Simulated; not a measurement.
# ZnIn2S4: gradients and densities at the nuclei

Aim: the electric field gradients, contact densities and, where there is spin, contact fields at the nuclei of ZnIn2S4, and how far they depend on positions and on the level of theory. The cell is a computed entry of the Materials Project. Planned: a single point, then r2SCAN.

Computed with an electronic-structure code (DFT, PBE, plane-wave PAW, default files, scalar-relativistic, as far as a step names no other, unless a step's input says otherwise).

1 further run of the same task is left out (it didn't finish).

### 1 The starting structure

It takes space group P-3m1 (No. 164, trigonal). The conventional cell has a = 3.929 Å, b = 3.929 Å, c = 28.207 Å, α = 90.00°, β = 90.00°, γ = 120.00°. Zn (site symmetry 3m) has 4 S at 2.33 to 2.59 Å as nearest neighbours. In (site symmetry 3m) has 4 S at 2.41 to 2.54 Å as nearest neighbours. Around In (site symmetry 3m) lie 6 S at 2.57 to 2.79 Å. Around S (site symmetry 3m) lie 4 Zn at 2.33 to 2.59 Å. S (site symmetry 3m) has 4 In at 2.41 to 2.79 Å as nearest neighbours. S (site symmetry 3m) has 3 In at 2.54 Å as nearest neighbours. Around S (site symmetry 3m) lie 3 In at 2.57 Å.

Coordinates:

```xyz
14
Lattice="3.9291 0.0000 0.0000 -1.9645 3.4027 0.0000 0.0000 0.0000 28.2069" Properties=species:S:1:pos:R:3 pbc="T T T"
Zn    0.0000    2.2685   15.1301
Zn    1.9645    1.1342   13.0768
In    0.0000    2.2685    3.5123
In    1.9645    1.1342   24.6946
In    0.0000    0.0000   20.6556
In    0.0000    0.0000    7.5513
S     1.9645    1.1342   15.6651
S     0.0000    2.2685    5.9228
S     1.9645    1.1342    2.3664
S     0.0000    2.2685   25.8405
S     1.9645    1.1342   22.2840
S     1.9645    1.1342    8.7547
S     0.0000    2.2685   12.5418
S     0.0000    2.2685   19.4522
```

### 2 Gradients at the starting positions

Input file input.yaml:

```yaml
crystal:
  lattice:
    - [3.9290925599, 0.0, 0.0]
    - [-1.96454628, 3.4026939707, 0.0]
    - [0.0, 0.0, 28.20688711]
  atoms:
    - { symbol: Zn, position: [0.3333333333, 0.6666666667, 0.53639817] }
    - { symbol: Zn, position: [0.6666666667, 0.3333333333, 0.46360183] }
    - { symbol: In, position: [0.3333333333, 0.6666666667, 0.12451999] }
    - { symbol: In, position: [0.6666666667, 0.3333333333, 0.87548001] }
    - { symbol: In, position: [0.0, 0.0, 0.73228767] }
    - { symbol: In, position: [0.0, 0.0, 0.26771233] }
    - { symbol: S, position: [0.6666666667, 0.3333333333, 0.5553652] }
    - { symbol: S, position: [0.3333333333, 0.6666666667, 0.20997857] }
    - { symbol: S, position: [0.6666666667, 0.3333333333, 0.08389551] }
    - { symbol: S, position: [0.3333333333, 0.6666666667, 0.91610449] }
    - { symbol: S, position: [0.6666666667, 0.3333333333, 0.79002143] }
    - { symbol: S, position: [0.6666666667, 0.3333333333, 0.31037466] }
    - { symbol: S, position: [0.3333333333, 0.6666666667, 0.4446348] }
    - { symbol: S, position: [0.3333333333, 0.6666666667, 0.68962534] }
kpoints:
  mp_grid: { grid: [8, 8, 1] }
scf:
  occupations: { method: fermi_dirac, width: 0.02 }
hamiltonian:
  xc: pbe
  pseudopotentials: { kind: paw }
output:
  forces: true
  stress: true
  populations: true
  efg:
    quadrupole_moments_barn: { Zn: 0.122, In: 0.772, S: -0.0694 }
    contact_densities: true
```

On the command line:

```
$ dft run input.yaml --threads 1 --pin off --max-ram 2560MiB --backend cpu --events-out ev --progress --plain --runs-dir out
```

The log of the run:

```text
Warning: RAYON_NUM_THREADS=1 ignored (pool sized by the plan → 1); use --threads N
In: output.efg is read without spin–orbit coupling, which moves field gradients at and beside such atoms by some per cent and up to a factor of two; PAW files take it under magnetization.noncollinear and magnetization.spin_orbit
Engine: dft, x86_64-unknown-linux-gnu
Pseudopotentials: kind: paw
Pseudopotential: Zn, paw, valence charge 12, recommended cutoff 420 eV (normal), Zn.paw
Pseudopotential: In, paw, valence charge 13, recommended cutoff 420 eV (normal), In.paw
Pseudopotential: S, paw, valence charge 6, recommended cutoff 420 eV (normal), S.paw
Functional definition: PBE
  parameter kappa = 0.804
  parameter beta = 0.06672455060314922
  exchange = pbe_x(kappa = kappa, mu = beta*pi^2/3)
  correlation = pbe_c(beta = beta)
Crystal: 14 atoms, lattice volume = 377.112 Å³
Basis set: ecut = 420 eV, 7475 PW (Γ), exchange–correlation on 54×54×384 points (8 copies of the dense FFT grid, shifted against one another)
Bands: 76, of which v1, the nominal top of the filled ones, is band 62 counted from 1 (61 counted from 0)
Symmetry: 12 space group operations
Space group: P-3m1 (ITA 164), of the structure as read, at distance tolerance 7.2e-5 Å
k-points: 10 of 64
Non-local potential: Zn, projectors of the file, l = 0: 2, l = 1: 2, l = 2: 3, l = 3: 1
Non-local potential: In, projectors of the file, l = 0: 2, l = 1: 2, l = 2: 2, l = 3: 2
Non-local potential: S, projectors of the file, l = 0: 2, l = 1: 2, l = 2: 2
PAW form: soft (Blöchl's): semilocal exchange-correlation on the pseudo side does not see the compensation charge
PAW one-centre angular grid: Zn, 590 points (default); XC on 64 Gauss nodes
PAW one-centre angular grid: In, 590 points (default); XC on 64 Gauss nodes
PAW one-centre angular grid: S, 110 points (default); XC on 64 Gauss nodes
Initial density: superposition of atomic densities (neutral atoms: chi_scale 0, normalization atom), corrected by the library's trained network
Initial wavefunctions: pseudopotential atomic-orbital guess
Functional: x = pbe(κ = 0.804, μ = 0.2195149727645171), c = pbe(β = 0.06672455060314922)
SCF iter   1: F=—  HF=-36254.148296 eV  |F-HF|=—  |Δ(HF+E_count)|=         —  Δρ=1.65e-3  dr2=2.38e-1  ethr=1.77e-3  ⟨swp⟩=7.3  Hψ=3184  notcnv=0  defer=5
preconditioner: auto → Resta (q_TF=auto, 2.267 Å⁻¹)  ε∞=4.0  [insulator: Δε(μ)=1.208 eV  Ē_g=12.230 eV  σ=0.020 eV  W_gap=1.00  n_scr=86 (ndim 8)  ℏωp=21.3 eV  f_vac=0.152  D(μ)=0.00/eV (n_scr^D=0)  ε∞_Penn≈4.0]
SCF iter   2: F=—  HF=-36254.114667 eV  |F-HF|=—  |Δ(HF+E_count)|=   3.36e-2  Δρ=1.44e-3  dr2=5.01e-2  ethr=1.92e-4  ⟨swp⟩=1.9  Hψ=923  notcnv=0  defer=70
SCF iter   3: F=—  HF=-36254.103462 eV  |F-HF|=—  |Δ(HF+E_count)|=   1.12e-2  Δρ=6.47e-4  dr2=2.42e-2  ethr=4.04e-5  ⟨swp⟩=2.1  Hψ=826  notcnv=0  defer=85
SCF iter   4: F=—  HF=-36254.092902 eV  |F-HF|=—  |Δ(HF+E_count)|=   1.06e-2  Δρ=3.70e-4  dr2=2.71e-3  ethr=1.96e-5  ⟨swp⟩=2.5  Hψ=939  notcnv=0  defer=83
SCF iter   5: F=—  HF=-36254.092238 eV  |F-HF|=—  |Δ(HF+E_count)|=   6.65e-4  Δρ=1.97e-4  dr2=4.95e-4  ethr=2.19e-6  ⟨swp⟩=2.2  Hψ=1062  notcnv=0  defer=79
SCF iter   6: F=—  HF=-36254.092226 eV  |F-HF|=—  |Δ(HF+E_count)|=   1.16e-5  Δρ=8.21e-5  dr2=3.86e-5  ethr=3.99e-7  ⟨swp⟩=2.0  Hψ=888  notcnv=0  defer=79
SCF iter   7: F=—  HF=-36254.092175 eV  |F-HF|=—  |Δ(HF+E_count)|=   5.12e-5  Δρ=4.67e-5  dr2=5.75e-6  ethr=3.11e-8  ⟨swp⟩=2.0  Hψ=1027  notcnv=0  defer=79
SCF iter   8: F=—  HF=-36254.092177 eV  |F-HF|=—  |Δ(HF+E_count)|=   1.65e-6  Δρ=2.49e-5  dr2=1.79e-6  ethr=4.63e-9  ⟨swp⟩=2.0  Hψ=1048  notcnv=0  defer=79
SCF iter   9: F=—  HF=-36254.092177 eV  |F-HF|=—  |Δ(HF+E_count)|=   1.32e-8  Δρ=5.28e-6  dr2=1.27e-7  ethr=1.45e-9  ⟨swp⟩=2.0  Hψ=998  notcnv=0  defer=79
SCF iter  10: F=-36254.092177 eV  HF=-36254.092177 eV  |F-HF|=3.81e-8  |Δ(HF+E_count)|=   3.11e-7  Δρ=1.68e-6  dr2=1.61e-8  ethr=8.06e-11  ⟨swp⟩=13.0  Hψ=3838  notcnv=0
SCF 1 converged in 10 iterations: F = -36254.092177 eV  dr2 = 1.61e-8
SCF converged after 10 iterations
Free energy (F): -36254.092177 eV
Harris-Foulkes:  -36254.092177 eV  (|F-HF|=3.81e-8)
Internal energy: -36254.092176 eV  (E = F + TS)
E sigma→0 (E₀):  -36254.092176 eV
Entropy (-TS):   -0.000001 eV (-0.000 meV/atom)
Fermi energy:    4.797115 eV
--- Per-component energies (eV) ---
  E_band       = -457.543819
  E_kinetic    = 2082.418415
  E_local      = -15415.773725  (includes V_loc(G=0)·N_el)
  E_nonlocal   = 2933.023099
  E_hartree    = 6599.349230
  E_xc         = -1905.030946
  E_vxc        = -1191.191792  (∫ρ·V_xc dr)
  E_paw        = -25089.488575  (= ΣΔE_a)
  E_vpaw       = -2064.718390  (= ΣTr[D̂ρ^β])
  E_aug_tail   = -0.000605  (compensation charges beyond the density's cutoff)
  E_ewald      = -5458.589070
  E_smearing   = -0.000001  (= −TS)
  E_closure    = -0.000000  (closes the sum)
  Σ components = -36254.092177   (vs F -36254.092177, Δ=0.00e0)
--- Forces (eV/Å), atoms counted from 1 ---
  atom   1  Zn    -0.00000000     0.00000000     0.02305705
  atom   2  Zn     0.00000000    -0.00000000    -0.02305705
  atom   3  In     0.00000000     0.00000000    -0.01453790
  atom   4  In     0.00000000    -0.00000000     0.01453790
  atom   5  In     0.00000000     0.00000000     0.01622534
  atom   6  In     0.00000000    -0.00000000    -0.01622534
  atom   7  S      0.00000000    -0.00000000    -0.04009868
  atom   8  S      0.00000000    -0.00000000     0.01262111
  atom   9  S      0.00000000    -0.00000000     0.00612246
  atom  10  S      0.00000000     0.00000000    -0.00612246
  atom  11  S     -0.00000000     0.00000000    -0.01262111
  atom  12  S      0.00000000     0.00000000     0.00420620
  atom  13  S     -0.00000000     0.00000000     0.04009868
  atom  14  S     -0.00000000    -0.00000000    -0.00420620
  max |Σ_I F_I| component: 5.55e-17 eV/Å
--- Stress (GPa, compression-positive) ---
       -0.049099       0.000000       0.000000
       -0.000000      -0.049099      -0.000000
        0.000000      -0.000000      -0.048156
  P = ⅓ Tr σ = -0.0488 GPa (-0.488 kbar)
--- PAW observables at the nuclei: V_zz in 10²¹ V/m², potentials from the cell's mean, atoms counted from 1 ---
  atom   1  Zn V_zz =    +4.359566   η = 0.0000   by run symmetry: allowed   C_q = +12.8605 MHz
            electrostatic potential = -3940.496989 V   contact ρ = 166602.724562 e/Å³
  atom   2  Zn V_zz =    +4.359566   η = 0.0000   by run symmetry: allowed   C_q = +12.8605 MHz
            electrostatic potential = -3940.496989 V   contact ρ = 166602.724562 e/Å³
  atom   3  In V_zz =    -9.820886   η = 0.0000   by run symmetry: allowed   C_q = -183.3253 MHz
            electrostatic potential = -7932.633554 V   contact ρ = 1132990.764074 e/Å³
  atom   4  In V_zz =    -9.820886   η = 0.0000   by run symmetry: allowed   C_q = -183.3253 MHz
            electrostatic potential = -7932.633554 V   contact ρ = 1132990.764074 e/Å³
  atom   5  In V_zz =    +7.916691   η = 0.0000   by run symmetry: allowed   C_q = +147.7799 MHz
            electrostatic potential = -7933.575273 V   contact ρ = 1132973.855552 e/Å³
  atom   6  In V_zz =    +7.916691   η = 0.0000   by run symmetry: allowed   C_q = +147.7799 MHz
            electrostatic potential = -7933.575273 V   contact ρ = 1132973.855552 e/Å³
  atom   7  S  V_zz =    -4.467174   η = 0.0000   by run symmetry: allowed   C_q = +7.4963 MHz
            electrostatic potential = -1632.138085 V   contact ρ = 19766.845232 e/Å³
  atom   8  S  V_zz =   +12.360518   η = 0.0000   by run symmetry: allowed   C_q = -20.7420 MHz
            electrostatic potential = -1631.498527 V   contact ρ = 19769.528833 e/Å³
  atom   9  S  V_zz =    -5.970133   η = 0.0000   by run symmetry: allowed   C_q = +10.0184 MHz
            electrostatic potential = -1630.464996 V   contact ρ = 19769.899479 e/Å³
  atom  10  S  V_zz =    -5.970133   η = 0.0000   by run symmetry: allowed   C_q = +10.0184 MHz
            electrostatic potential = -1630.464996 V   contact ρ = 19769.899479 e/Å³
  atom  11  S  V_zz =   +12.360518   η = 0.0000   by run symmetry: allowed   C_q = -20.7420 MHz
            electrostatic potential = -1631.498527 V   contact ρ = 19769.528833 e/Å³
  atom  12  S  V_zz =    -5.959941   η = 0.0000   by run symmetry: allowed   C_q = +10.0013 MHz
            electrostatic potential = -1631.872611 V   contact ρ = 19770.372507 e/Å³
  atom  13  S  V_zz =    -4.467174   η = 0.0000   by run symmetry: allowed   C_q = +7.4963 MHz
            electrostatic potential = -1632.138085 V   contact ρ = 19766.845232 e/Å³
  atom  14  S  V_zz =    -5.959941   η = 0.0000   by run symmetry: allowed   C_q = +10.0013 MHz
            electrostatic potential = -1631.872611 V   contact ρ = 19770.372507 e/Å³
--- Band table (eV; the first three rows and the last of 10) ---
  k-point 0: bands = ["-10.6669", "-10.6669", "-10.4873", "-10.4873", "-10.4873", "-10.4873", "-10.3389", "-10.3389", "-10.3389", "-10.3389", "-9.4743", "-9.4743", "-9.4743", "-9.4743", "-9.4721", "-9.4721", "-9.3445", "-9.3445", "-9.3445", "-9.3445", "-9.2097", "-9.2027", "-8.2147", "-8.2129", "-7.9918", "-7.3273", "-7.2180", "-7.2120", "-1.6451", "-1.6451", "-1.5522", "-1.5522", "-1.3191", "-1.2996", "-1.1881", "-1.1881", "-1.1671", "-1.0349", "-0.9340", "-0.9340", "0.8231", "1.0549", "1.0568", "2.3419", "2.3419", "2.3459", "2.3459", "3.0620", "3.1004", "3.5184", "3.5184", "3.5185", "3.5185", "3.8105", "3.8105", "3.8113", "3.8113", "3.9987", "3.9987", "4.2802", "4.5948", "4.5948", "4.9855", "5.1787", "6.4808", "6.5577", "7.1518", "7.4709", "8.1364", "8.1472", "9.2811", "9.2811", "9.2919", "9.2919", "9.3118", "9.4180"]
  k-point 1: bands = ["-10.6757", "-10.6756", "-10.5256", "-10.5255", "-10.4750", "-10.4750", "-10.3513", "-10.3513", "-10.3386", "-10.3386", "-9.5500", "-9.5500", "-9.4645", "-9.4645", "-9.4338", "-9.4338", "-9.3530", "-9.3530", "-9.3415", "-9.3415", "-9.0347", "-9.0282", "-8.1140", "-8.1123", "-7.8967", "-7.2640", "-7.0918", "-7.0884", "-1.6537", "-1.6101", "-1.5429", "-1.5160", "-1.2776", "-1.2662", "-1.2425", "-1.1978", "-1.0700", "-1.0543", "-0.9629", "-0.9333", "0.8156", "0.8802", "1.0673", "1.6734", "1.7206", "2.1790", "2.1842", "2.6486", "2.6983", "3.0063", "3.1414", "3.2030", "3.2256", "3.2258", "3.4934", "3.5030", "3.7496", "3.8844", "3.8867", "3.8984", "4.4268", "4.4389", "5.5781", "5.7130", "7.0029", "7.0355", "7.8861", "8.1176", "8.4188", "8.4854", "8.8167", "8.8365", "9.4358", "9.4930", "9.5141", "9.5223"]
  k-point 2: bands = ["-10.7317", "-10.7315", "-10.5633", "-10.5632", "-10.4481", "-10.4481", "-10.3689", "-10.3689", "-10.3346", "-10.3346", "-9.6766", "-9.6765", "-9.4465", "-9.4465", "-9.3988", "-9.3988", "-9.3585", "-9.3585", "-9.3281", "-9.3281", "-8.6097", "-8.6040", "-7.8366", "-7.8351", "-7.6444", "-7.1159", "-6.8022", "-6.8010", "-1.6438", "-1.5193", "-1.4987", "-1.4232", "-1.3347", "-1.2769", "-1.2731", "-1.2203", "-1.1421", "-0.9916", "-0.9463", "-0.9334", "0.1165", "0.1211", "0.9276", "0.9854", "1.2615", "1.6488", "1.7198", "1.7698", "1.8258", "1.8323", "2.5911", "2.6433", "2.7538", "2.7544", "2.7722", "3.2263", "3.3846", "3.4787", "3.8670", "3.8698", "4.0524", "4.4050", "6.1785", "6.2265", "7.0092", "7.0411", "7.8288", "7.8885", "8.4404", "8.8485", "9.2070", "9.2674", "9.8349", "9.9012", "9.9087", "10.0179"]
  k-point 9: bands = ["-10.8358", "-10.8357", "-10.5585", "-10.5585", "-10.4358", "-10.4358", "-10.3655", "-10.3655", "-10.3402", "-10.3402", "-9.7575", "-9.7575", "-9.5568", "-9.5568", "-9.3626", "-9.3626", "-9.3334", "-9.3334", "-9.3259", "-9.3259", "-7.7248", "-7.7234", "-7.1401", "-7.1401", "-7.0524", "-6.9516", "-6.4176", "-6.4175", "-1.8529", "-1.8503", "-1.3843", "-1.3676", "-1.3177", "-1.3004", "-1.2862", "-1.2450", "-1.2230", "-1.0136", "-0.9723", "-0.9716", "-0.8536", "-0.8348", "0.2097", "0.2214", "0.3375", "0.5841", "0.6094", "0.6237", "1.2124", "1.2185", "1.3019", "1.8620", "1.8766", "2.0134", "2.0211", "2.5573", "2.6642", "2.6795", "3.3457", "3.7074", "3.7531", "3.8330", "6.8048", "6.8241", "6.8775", "6.9096", "8.2639", "8.3088", "9.1699", "9.2492", "9.8280", "9.8564", "10.1382", "10.2434", "10.2457", "11.0284"]
--- Löwdin populations: 14 sites ---
  site symbol       q [e]
     0     Zn     10.7426
     1     Zn     10.7426
     2     In     12.4666
     3     In     12.4666
     4     In     12.4887
     5     In     12.4887
     6      S      7.0391
     7      S      6.3309
     8      S      6.2807
     9      S      6.2807
    10      S      6.3309
    11      S      6.2797
    12      S      7.0391
    13      S      6.2797
  spilling = 0.005995 (of n_electrons = 124.000000)
```

Wall time 17 s (1 thread of Intel Xeon 6975P-C (Granite Rapids), shared host); peak memory 0.81 GiB.

The run ends with gap on the mesh 0.39 eV, largest force 0.040 eV/Å, pressure 0.0 GPa.

Site by site (atoms counted from 1):

```tsv
site	atoms	first shell	V_zz (10²¹ V/m²)	η	C_Q (MHz)
Zn	1, 2	4 S at 2.33–2.59 Å	4.36	0.00	12.9 (⁶⁷Zn)
In3	3, 4	4 S at 2.41–2.54 Å	-9.82	0.00	-183 (¹¹⁵In)
In5	5, 6	6 S at 2.57–2.79 Å	7.92	0.00	148 (¹¹⁵In)
S7	7, 13	4 Zn at 2.33–2.59 Å	-4.47	0.00	7.50 (³³S)
S8	8, 11	4 In at 2.41–2.79 Å	12.36	0.00	-20.7 (³³S)
S9	9, 10	3 In at 2.54 Å	-5.97	0.00	10.0 (³³S)
S12	12, 14	3 In at 2.57 Å	-5.96	0.00	10.0 (³³S)
```

C_Q = eQV_zz/h, which is 24.18 MHz for Q = 1 b and V_zz = 10²¹ V/m²; η = (V_xx − V_yy)/V_zz. Q values from Pyykkö, Mol. Phys. 116, 1328 (2018).

Direction of the V_zz axis (Cartesian unit vector):

```tsv
site	atom	x	y	z
Zn	1	0.00	0.00	1.00
In3	3	0.00	0.00	1.00
In5	5	0.00	0.00	1.00
S7	7	0.00	0.00	1.00
S8	8	0.00	0.00	1.00
S9	9	0.00	0.00	1.00
S12	12	0.00	0.00	1.00
```

(Continued in part 2 of 2.)
